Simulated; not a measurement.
## Spin–orbit splittings in YRh

```
Y Rh
1.0
     3.40700    0.00000    0.00000
     0.00000    3.40700    0.00000
     0.00000    0.00000    3.40700
Y Rh
1 1
Direct
  0.50000 0.50000 0.50000
  0.00000 0.00000 0.00000
```

Atom numbers follow the list: Y1, Rh2.

Conventional cell: a = 3.407 Å, b = 3.407 Å, c = 3.407 Å, α = 90.00°, β = 90.00°, γ = 90.00°. Y (atom 1) is surrounded by 8 Rh at 2.95 Å. Around Rh (atom 2) lie 8 Y at 2.95 Å.

The cell is COD entry 2310893, as deposited and not checked against the literature; nothing was relaxed.

All numbers are computed: DFT, PBE, all-electron LAPW, scalar-relativistic; DFT, PBE, all-electron LAPW, Dirac equation with spin-orbit coupling.

Numerical set-up: a Γ-centred 11×11×11 k mesh, Fermi–Dirac smearing of 0.08 eV, basis error target 0.25 meV/atom, no spin polarisation.

Levels between -4 and 3 eV, each run counted from its own valence-band top where it has a gap, else its Fermi level. Scalar levels are listed once for both spins; with the coupling every spinor state is counted. Levels near the edges of the range can cross them.

Task: At Γ (0.000, 0.000, 0.000) the scalar-relativistic levels are -3.90 (×2), -1.67 (×3), 2.22 (×2). What are they with spin–orbit coupling?

Result: -3.91 (×4), -1.75 (×4), -1.53 (×2), 2.23 (×4).

Task: At X (0.000, 0.500, 0.000) the scalar-relativistic levels are -3.05, -2.89, -2.45, -1.81 (×2), -1.34, 0.39, 0.44, 2.33 (×2). What are they with spin–orbit coupling?

Result: -3.06 (×2), -2.92 (×2), -2.45 (×2), -1.92 (×2), -1.75 (×2), -1.31 (×2), 0.39 (×2), 0.45 (×2), 2.28 (×2), 2.39 (×2).

Task: At R (0.500, 0.500, 0.500) the scalar-relativistic levels are -2.42 (×3), -1.01 (×3), -0.63 (×2). What are they with spin–orbit coupling?

Result: -2.48 (×4), -2.38 (×2), -1.14 (×2), -0.95 (×4), -0.62 (×4).

Run times: of two timed runs behind this (inputs of 2 atoms), the shorter took 26 s of wall time and the longer 2.9 min, on one thread (processor not recorded). The program was a development build.
